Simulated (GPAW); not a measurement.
Te2Pd (Merenskyite), 3 atoms in the cell. Symmetry: P-3m1, No. 164, trigonal system. Conventional cell: a = 4.037 Å, b = 4.037 Å, c = 5.126 Å, α = 90.00°, β = 90.00°, γ = 120.00°. Around Te (site symmetry 3m) lie 3 Pd at 2.66 Å. Pd (site symmetry -3m) is surrounded by 6 Te at 2.66 Å. 

| Property | Result |
| --- | --- |
| Program | GPAW 26.7.0 |
| Task | equation of state |
| Functional | C09-vdW |
| Potentials or basis | GPAW PAW data sets (gpaw-data 1.2.1) |
| Cutoff | 600 eV |
| Basis | pw |
| k mesh | 6 × 6 × 4 |
| Occupations | fermi-dirac, width 0.05 eV |
| Spin | no spin polarisation |
| Maxiter | 150 |
| Eos scales | [0.94, 0.96, 0.98, 1.0, 1.02, 1.04, 1.06] |

Potentials or basis: GPAW PAW data sets (gpaw-data 1.2.1), pw.

The run is started by

```console
$ OMP_NUM_THREADS=1 python run.py
```

Hardware: 1 thread of AMD EPYC 9R45 96-Core Processor (Zen 5), on a shared host.

Problem. How long does it take, and how much memory?

Solution. It took 73 s on 1 thread of AMD EPYC 9R45 96-Core Processor (Zen 5) (shared host), peak memory 0.36 GiB. Counts: scf iterations 77, plane waves 2292, bands 26, k points 24.
